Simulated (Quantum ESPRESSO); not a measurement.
TiPbO3 under changes of volume

One of the cells (12.901 Å³/atom); the others are scaled copies at fixed shape and fractional positions:

```
CELL_PARAMETERS angstrom
3.87955 0.00000 0.00000
0.00000 3.87955 0.00000
0.00000 0.00000 4.28589
ATOMIC_POSITIONS crystal
Pb 0.00000 0.00000 0.12359
Ti 0.50000 0.50000 0.58251
O 0.50000 0.50000 0.99578
O 0.50000 0.00000 0.49416
O 0.00000 0.50000 0.49416
```

The cell is a database's computed one.

```yaml
Program: Quantum ESPRESSO 7.5
Functional: PBE
Potentials_or_basis: SSSP 1.3 efficiency PBE
Cutoff: 748 eV
Density_cutoff: 5987 eV
k_mesh: 7 × 7 × 6
Occupations: fermi-dirac, width 0.05 eV
Spin: no spin polarisation
```

```tsv
volume (Å³/atom)	energy over the lowest point (meV/atom)	pressure (GPa)	gap on the mesh (eV)	largest force (eV/Å)
12.127	48.70	15.6	1.87	0.881
12.385	26.88	11.1	1.89	0.512
12.643	11.94	7.0	1.91	0.288
12.901	3.18	3.4	1.93	0.158
13.159	0.00	0.1	1.94	0.454
13.417	?	?	?	?
13.675	8.17	-5.5	1.96	0.996
```

Question: What does the run at 13.417 Å³/atom give?

Answer: Energy over the lowest point 1.83 meV/atom; pressure -2.8 GPa; gap on the mesh 1.95 eV; largest force 0.734 eV/Å.

Worked out: A Birch-Murnaghan fit of order 3 (a polynomial in V^(-2/3)) to the other rows has its minimum at 13.19 Å³/atom with B0 = V·E''(V) = 157 GPa and B' = 4.3 at fixed shape and positions, which overstates the stiffness. It gives 1.83 meV/atom at 13.417 Å³/atom, against the run's 1.83, and -dE/dV = -2.6 GPa, against -2.8. A straight line through the other rows of the gap, of slope 0.759 eV per unit of ln V, gives 1.95 eV, against the run's 1.95.

Energies are extrapolated to zero smearing.

Run times: 7 timed runs behind this (PBE single point; inputs of 5 atoms) took 71 to 90 s of wall time each (median 73 s), on one thread of Intel Xeon Platinum 8488C (Sapphire Rapids). Launch command: `OMP_NUM_THREADS=1 pw.x -in pw.in > pw.out`. The hosts were shared, so the times are rough.
